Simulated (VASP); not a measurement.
# MoSe₂: relaxation of the cell

MoSe₂, P6_3/mmc (no. 194), 6 atoms in the cell. MS2; PAW potentials Mo_sv, Se (PBE set).

The cell is changed on purpose: volume scaled by 1.1.

What the run is for: cell; Relaxation passes: 3.

## Input

INCAR.step1:
```
ALGO = Normal
EDIFF = 1E-6
EDIFFG = -0.002
EFERMI = MIDGAP
ENCUT = 640
GGA_COMPAT = False
IBRION = 2
ISIF = 3
ISMEAR = 0
KPAR = 8
LASPH = True
LCHARG = False
LMIXTAU = True
LREAL = False
LWAVE = False
METAGGA = MS2
NELM = 120
NELMIN = 4
NSW = 80
POTIM = 0.5
PREC = Accurate
SIGMA = 0.03
```

INCAR.step4, as INCAR.step1 but for:
```
- EDIFFG = -0.002
- IBRION = 2
- ISIF = 3
- NELMIN = 4
- NSW = 80
- POTIM = 0.5
+ ISIF = 2
```

KPOINTS:
```
Automatic mesh
0
Gamma
  9 9 2
  0 0 0
```

POSCAR.step1:
```
MoSe2
1.0
    3.3941370196      0.0000000000      0.0000000000
   -1.6970685098      2.9394088829      0.0000000000
    0.0000000000      0.0000000000     13.3164134894
Mo Se
2 4
Direct
    0.6666666667      0.3333333333      0.7500000000
    0.3333333333      0.6666666667      0.2500000000
    0.6666666667      0.3333333333      0.3750000000
    0.3333333333      0.6666666667      0.8750000000
    0.6666666667      0.3333333333      0.1250000000
    0.3333333333      0.6666666667      0.6250000000
```

Commands (each step's output is kept before the next begins):
```
cat potpaw_PBE.64/Mo_sv/POTCAR potpaw_PBE.64/Se/POTCAR > POTCAR
cp INCAR.step1 INCAR
cp POSCAR.step1 POSCAR
mpirun -np 8 vasp_std > vasp.out
cp CONTCAR POSCAR
mpirun -np 8 vasp_std > vasp.out
cp CONTCAR POSCAR
mpirun -np 8 vasp_std > vasp.out
cp CONTCAR POSCAR
cp INCAR.step4 INCAR
mpirun -np 8 vasp_std > vasp.out
```

## Result

- Volume (A^3): 129.725
- Pressure left (GPa): 0.00
- Ionic steps: 26
- SCF steps in all: 373

Ionic steps (each pass sets up its plane waves anew for its first cell):

| Pass | Step | Energy (eV) | Largest force (eV/A) | Volume (A^3/atom) | Pressure (GPa) | SCF steps |
|---|---|---|---|---|---|---|
| 1 | 1 | -42.12940 | 0.6065 | 22.1424 | -6.46 | 34 |
| 1 | 2 | -41.88400 | 1.8732 | 19.3987 | 13.57 | 15 |
| 1 | 3 | -42.29915 | 0.2423 | 21.0091 | 0.04 | 17 |
| 1 | 4 | -42.29923 | 0.2616 | 20.9869 | 0.19 | 8 |
| 1 | 5 | -42.33168 | 0.0832 | 20.8198 | 0.09 | 14 |
| 1 | 6 | -42.33177 | 0.0669 | 20.8281 | 0.10 | 9 |
| 1 | 7 | -42.33274 | 0.0619 | 20.8587 | 0.10 | 9 |
| 1 | 8 | -42.33534 | 0.0467 | 20.9506 | 0.12 | 11 |
| 1 | 9 | -42.33910 | 0.0147 | 21.1342 | 0.19 | 15 |
| 1 | 10 | -42.34189 | 0.0528 | 21.5010 | 0.39 | 16 |
| 1 | 17 | -42.34246 | 0.0030 | 21.6183 | -0.02 | 8 |
| 1 | 18 | -42.34246 | 0.0037 | 21.6158 | 0.03 | 4 |
| 1 | 19 | -42.34246 | 0.0028 | 21.6162 | 0.01 | 5 |
| 1 | 20 | -42.34247 | 0.0004 | 21.6195 | 0.01 | 5 |
| 2 | 21 | -42.34204 | 0.0014 | 21.6195 | 0.03 | 41 |
| 2 | 22 | -42.34202 | 0.0134 | 21.6308 | -0.06 | 7 |
| 2 | 23 | -42.34203 | 0.0043 | 21.6232 | -0.01 | 8 |
| 2 | 24 | -42.34203 | 0.0031 | 21.6221 | -0.01 | 4 |
| 2 | 25 | -42.34203 | 0.0016 | 21.6208 | -0.00 | 4 |
| 3 | 26 | -42.34204 | 0.0016 | 21.6208 | 0.00 | 47 |

The volume after each pass is 21.6195, 21.6208, 21.6208 A^3/atom.

Limits: The layers (or molecules) are held by dispersion, which MS2 lacks or has only in part, so their distance isn't the crystal's.

VASP 6.6.1 took 1340 s on 8 cores (AMD EPYC 9R45 (Zen 5)), a shared host.
